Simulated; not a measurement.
## SnPt₃: energy above relaxed cell and pressure against volume per atom

Results calculated with an electronic-structure code, not measured. Plane-wave density functional theory, PAW datasets, Gaussian smearing 0.05 eV: one cell in which all forces lie under 0.002 eV/angstrom; stress (xx yy zz yz xz xy) and pressure positive in compression; site moments are of spin alone; formation energy from the elements run alike, uncorrected.

Cell of the first row (space group Pm-3m, No. 221):
```
CELL_PARAMETERS angstrom
3.98510 0.00000 0.00000
0.00000 3.98510 0.00000
0.00000 0.00000 3.98510
ATOMIC_POSITIONS crystal
Sn 0.00000 0.00000 0.00000
Pt 0.00000 0.50000 0.50000
Pt 0.50000 0.00000 0.50000
Pt 0.50000 0.50000 0.00000
```

Settings of every row: paw set soft_2; functional PBE; spin treatment none; moment partition spheres; spin axis none; wave cutoff 420 eV; k mesh 8x8x8; SCF start atoms; lower state search light; symmetry use detected.

Atom first moment, atom hubbard u: 0 on all atoms.

Limits: formation energy without spin-orbit coupling on heavy elements.

| row | volume per atom (Å³) | energy above relaxed cell (meV per atom) | pressure (GPa) | formation energy (eV per atom) |
| --- | --- | --- | --- | --- |
| 1 | 15.821 | 35.03 | 13.00 | -0.3467 |
| 2 | 16.073 | 17.85 | 8.98 | -0.3639 |
| 3 | 16.16 | 13.31 | 7.66 | -0.3685 |
| 4 | 16.407 | 4.21 | 4.18 | -0.3776 |
| 5 | 16.742 | 0 | -0.05 | -0.3818 |
| 6 | 16.986 | 2.2 | -2.79 | -0.3796 |
| 7 | 17.077 | 4.07 | -3.76 | -0.3777 |
| 8 | 17.412 | ? | ? | ? |
| 9 | 17.914 | 44.1 | -11.14 | -0.3377 |
| 10 | 18.416 | 84.48 | -14.50 | -0.2973 |

Question: what energy above relaxed cell and pressure should row 8 give?

Worked fit of energy above relaxed cell. Take u = (V_r/V)^(2/3) − 1 with V_r = 16.742 Å³ an atom, which is twice the finite (Eulerian) strain; such expansions in the strain, on which the Birch-Murnaghan equation of state is built, carry the rest volume and the bulk modulus. The shown rows have u = 0.03844, 0.02756, 0.02387, 0.01357, 0, -0.0096, -0.01312, -0.04411, -0.06156. Least squares give energy above relaxed cell = 0.007 − 7.99 × u + 23248 × u² + 17623 × u³ meV per atom; a parabola predicts inner rows, each left out in turn, worse (root mean square 0.46 against 0.029 meV per atom). The rows lie off it by -0.02, 0.04, 0.01, -0.01, -0.01, -0.01, 0.00, 0.02, -0.01. Its lowest point lies at u = 0.0002, or V = 16.74 Å³ an atom, and the curvature there gives the bulk modulus at fixed shape and fractions, B = (4/9)(1 + u)² E″(u)/V = 198 GPa. The withheld row has u = -0.02582, so the fit gives 0.007 − 7.99 × (-0.02582) + 23248 × (-0.02582)² + 17623 × (-0.02582)³ = 15.41 meV per atom.

The calculation gave 15.43 meV per atom. The fit lies 0.02 meV per atom (0.024 % of the column's range) below it; its largest miss of a shown row is 0.04 meV per atom.

Worked fit of pressure. Take u = (V_r/V)^(2/3) − 1 with V_r = 16.742 Å³ an atom, which is twice the finite (Eulerian) strain; such expansions in the strain, on which the Birch-Murnaghan equation of state is built, carry the rest volume and the bulk modulus. The shown rows have u = 0.03844, 0.02756, 0.02387, 0.01357, 0, -0.0096, -0.01312, -0.04411, -0.06156. Least squares give pressure = −0.045 + 296.78 × u + 1070.6 × u² + 1038 × u³ GPa; a parabola predicts inner rows, each left out in turn, worse (root mean square 0.029 against 0.0076 GPa). The rows lie off it by 0.00, 0.01, 0.00, 0.00, -0.01, 0.01, 0.00, 0.00, 0.00. The pressure vanishes at u = 0.0002, or V = 16.74 Å³ an atom, and there the bulk modulus at fixed shape and fractions is B = −V dP/dV = (2/3)(1 + u) dP/du = 198 GPa. The withheld row has u = -0.02582, so the fit gives −0.045 + 296.78 × (-0.02582) + 1070.6 × (-0.02582)² + 1038 × (-0.02582)³ = -7.01 GPa.

The calculation gave -7.01 GPa. The fit meets it to the printed digit.

The other values of row 8: formation energy -0.3663 eV per atom.

Time and hardware: 10 timed runs behind this (PBE single point; inputs of 4 atoms) took 0.66 to 0.94 s of wall time each (median 0.71 s), on 4 threads of AMD EPYC 9R45 (Zen 5). Launch command: `dft run input.yaml --threads 4 --pin off --max-ram 7168MiB --backend cpu --events-out ev --progress --plain --runs-dir out`. The hosts were shared, so the times are rough. The program was a development build.
